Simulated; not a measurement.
## Settings compared: YbN

input.yaml:

```yaml
crystal:
  lattice:
    - [2.405938, 4.811876, 2.405938]
    - [2.405938, 0.0, 2.405938]
    - [-2.405938, 0.0, 2.405938]
  atoms:
    - { symbol: Yb, position: [0.0, 0.0, 0.0], spin: -1.0 }
    - { symbol: Yb, position: [0.5, 0.0, 0.5], spin: -1.0 }
    - { symbol: "N", position: [0.0, 0.5, 0.5] }
    - { symbol: "N", position: [0.5, 0.5, 0.0] }
kpoints:
  mp_grid: { grid: [6, 6, 6], shift: [0, 0, 0] }
magnetization:
  spin_polarized: true
scf:
  occupations: { method: fermi_dirac }
hamiltonian:
  pseudopotentials: { kind: paw }
  xc: r2scan
  hubbard:
    projectors: all-electron-ortho-atomic
    sites: [{ species: Yb, l: f, u: 3.31, j: 0.98 }]
    double_counting: amf
basis:
  ecutwfc: 500
output:
  forces: true
  stress: true
  eigenvalues: true
```

The command:

```bash
dft run input.yaml --threads 1 --pin off --max-ram 2560MiB --backend cpu --events-out ev --progress --plain --runs-dir out
```

Origin of the cell: a database entry, scaled a little.

The smearing width isn't typed, so it takes its default of 0.1 eV.

Output of this run (shortened):

```
SCF iter   1: F=—  HF=-28394.643599 eV  Δρ=1.73e-1  dr2=4.18e1  dr2_τ=4.48e-1  dr2_m=1.30e0  M=-2.414 μB ∫|m|=2.465 μB
SCF iter   2: F=—  HF=-28389.540919 eV  Δρ=9.17e-2  dr2=3.50e0  dr2_τ=1.28e-1  dr2_m=2.09e0  M=-1.209 μB ∫|m|=1.256 μB  defer=28  κ⁻¹=1.0e0(r=1)
SCF iter   3: F=—  HF=-28388.308730 eV  Δρ=5.86e-2  dr2=8.42e0  dr2_τ=3.32e-2  dr2_m=1.13e-2  M=-2.032 μB ∫|m|=2.106 μB  defer=133  κ⁻¹=2.1e-2(r=2)
SCF iter   4: F=—  HF=-28387.191799 eV  Δρ=3.21e-2  dr2=5.34e-1  dr2_τ=4.70e-2  dr2_m=1.97e-1  M=-1.796 μB ∫|m|=1.828 μB  defer=79  κ⁻¹=6.8e-4(r=3)
SCF iter   5: F=—  HF=-28387.615608 eV  Δρ=2.73e-2  dr2=1.20e0  dr2_τ=1.39e-2  dr2_m=9.14e-2  M=-1.864 μB ∫|m|=1.882 μB  defer=113  κ⁻¹=2.8e-5(r=4)
[… 19 lines left out …]
SCF iter  25: F=—  HF=-28388.990515 eV  Δρ=4.53e-5  dr2=1.90e-6  dr2_τ=4.94e-8  dr2_m=3.15e-9  M=-2.010 μB ∫|m|=2.093 μB  defer=95  κ⁻¹=3.7e-6(r=8)
SCF iter  26: F=—  HF=-28388.990522 eV  Δρ=3.35e-5  dr2=8.76e-7  dr2_τ=2.03e-8  dr2_m=5.47e-8  M=-2.010 μB ∫|m|=2.093 μB  defer=95  κ⁻¹=8.7e-7(r=8)
SCF iter  27: F=—  HF=-28388.990522 eV  Δρ=8.80e-6  dr2=7.82e-8  dr2_τ=2.16e-9  dr2_m=1.48e-9  M=-2.010 μB ∫|m|=2.093 μB  κ⁻¹=5.1e-6(r=8)
SCF iter  28: F=—  HF=-28388.990522 eV  Δρ=8.16e-6  dr2=5.37e-8  dr2_τ=1.40e-9  dr2_m=1.04e-9  M=-2.010 μB ∫|m|=2.093 μB  κ⁻¹=7.9e-6(r=8)
SCF iter  29: F=-28388.990522 eV  HF=-28388.990522 eV  Δρ=2.07e-6  dr2=2.47e-9  dr2_τ=1.98e-10  dr2_m=4.18e-10  M=-2.010 μB ∫|m|=2.093 μB
an SCF from an earlier converged SCF that another search, or another magnetic order, replaced, along what its orbitals showed of its open shells (or to have them read), with 16 of the crystal […]
SCF converged after 2 iterations
Stability not told: the SCF's own minimisation came to no verdict on its close; the lowest value that the minimisation read is 7.8e-3 (residual 3.5e-5): no lower mode is shown, and none is ruled out
Magnetization: -2.0015 μB (27.9993 up, 30.0007 down)
Absolute magnetization: 2.0522 μB (∫|ρ↑−ρ↓|, with the PAW one-centre terms)
Spin contamination: 0.0058 ħ² per cell (⟨S²⟩ above its minimum at these occupations)
Per-site moments (μB) at R_I (Å): [(-0.985379, 0.992449), (-0.985379, 0.992449), (-0.006340, 0.992449), (-0.006340, 0.992449)]
Free energy (F): -28389.194121 eV
Harris-Foulkes:  -28389.194121 eV  (|F-HF|=6.55e-11)
Internal energy: -28389.190362 eV  (E = F + TS)
E sigma→0 (E₀):  -28389.192242 eV
Entropy (-TS):   -0.003759 eV (-0.940 meV/atom)
Fermi energy:    16.111941 eV
--- Per-component energies (eV) ---
  E_band       = 231.912939
  E_kinetic    = 1011.988901
  E_local      = -10583.642925  (includes V_loc(G=0)·N_el)
  E_nonlocal   = 1067.013114
  E_hartree    = 4528.578380
  E_xc         = -463.437873
  E_vxc        = -658.969992  (∫ρ·V_xc dr)
  E_hubbard    = -1.848790  (on-site DFT+U / exact-exchange correction)
  E_vhub       = -3.697574  (the Hubbard potential's part of the band-sum identity)
  E_paw        = -14920.927472  (= ΣΔE_a)
  E_vpaw       = 302.660669  (= ΣTr[D̂ρ^β])
  E_aug_tail   = 0.000036  (compensation charges beyond the density's cutoff)
  E_vtau       = 39.403787  (kinetic-family band-sum trace: ∫τ·v_τ [+ j·A + Jᵃ·Aᵃ] dr)
  E_ewald      = -9028.553017
[… 8 lines left out …]
  atom   1  Yb     0.000000    -0.000000     0.000000
  atom   2  Yb     0.000000     0.000000     0.000000
  atom   3  N      0.000000     0.000000     0.000000
  atom   4  N      0.000000     0.000000     0.000000
  max |Σ_I F_I| component: 0.0 eV/Å
--- Stress (GPa, compression-positive) ---
       -5.168135      -0.000000      -0.515958
       -0.000000      -5.398046       0.000000
       -0.515958       0.000000      -5.168135
  P = ⅓ Tr σ = -5.2448 GPa (-52.448 kbar)
Occupation matrices written to <dir>
```

The same input was run again with these changes:

1. `kpoints.mp_grid.grid` [6, 6, 6] → [9, 9, 9]
2. `hamiltonian.xc` r2scan → lda; `accuracy` default → low
3. `scf.lower_state_search` default → standard

```json
{"run": "base", "end": "converged", "SCF iterations": "50", "P (GPa)": "-5.24", "max force component (eV/Å)": "0.000", "moment (μB)": "2.00", "ΔE(σ→0) (meV/atom)": "0"}
{"run": "1", "end": "converged", "SCF iterations": "50", "P (GPa)": "-5.28", "max force component (eV/Å)": "0.000", "moment (μB)": "2.00", "ΔE(σ→0) (meV/atom)": "-1.27"}
{"run": "2", "end": "converged", "SCF iterations": "104", "P (GPa)": "-11.88", "max force component (eV/Å)": "0.000", "moment (μB)": "1.75", "ΔE(σ→0) (meV/atom)": "–"}
{"run": "3", "end": "cut by time", "SCF iterations": "81", "P (GPa)": "–", "max force component (eV/Å)": "–", "moment (μB)": "–", "ΔE(σ→0) (meV/atom)": "–"}
```

Energies are compared only where functional, datasets, charge and starting cell are the same.

Not properties of the system: run 2 (too coarse or loose: `accuracy` = low).


The base run ran for 7.8 min on 1 thread of Intel(R) Xeon(R) 6975P-C (Granite Rapids), with other jobs on the host, peak memory 1.5 GiB, from the program's own first density.
